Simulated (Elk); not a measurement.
RhIn and the effect of the volume of the cell

```
In Rh
1.0
     3.19600    0.00000    0.00000
     0.00000    3.19600    0.00000
     0.00000    0.00000    3.19600
In Rh
1 1
Direct
  0.50000 0.50000 0.50000
  0.00000 0.00000 0.00000
```

Kept alike: task band structure; functional PBEsol; k mesh 8 × 8 × 8; occupations fermi-dirac, width 0.05 eV; no spin polarisation. Program: Elk, all-electron APW+lo. The mesh is that of the run's cell of 2 atoms. No spin-orbit coupling.

```csv
"volume of cell, f (times the cell shown)",free energy over the lowest row (meV/atom)
0.85,251.69
0.9,94.01
0.95,16.97
1,0.00
1.05,25.68
1.1,85.71
```

The cell shown is the unstrained one; x, y and z are its Cartesian axes; atoms keep their fractions. For a metal such a mesh leaves the last digits unconverged.

**Question.** What does the volume of the cell change here?

**Answer.** The free energy is lowest at 1, and 251.69 meV an atom higher at 0.85.

The energy rises on both sides of the cell shown, but not symmetrically. For the smallest volume changes expansion costs more than compression, 25.68 against 16.97 meV/atom, while for larger ones the order reverses, with 94.01 meV/atom at 0.9 against 85.71 at 1.1. This suggests an equilibrium volume slightly below that of the cell shown, on a curve that steepens under compression.

That shape is typical of metallic and covalent cohesion. Squeezing the lattice raises the electrons' kinetic energy and the Pauli repulsion between ion cores, which grows rapidly at short range. Stretching it weakens the overlap of Rh d with In s and p states, a loss that sets in more gradually. Both atoms occupy sites fixed by symmetry in this CsCl-type cell, so uniform scaling leaves no internal relaxation that could lower the energies within that structure. The curve supports resistance to uniform volume change, but says nothing about stability against shear or against competing In–Rh phases.

Cost: 6 timed runs behind this (PBEsol band structure; inputs of 2 atoms) needed 10 to 11 s of wall time each (median 10 s), on 2 threads of Intel Xeon 6975P-C (Granite Rapids). Launch command: `OMP_NUM_THREADS=2 elk`. The hosts were shared with other jobs.
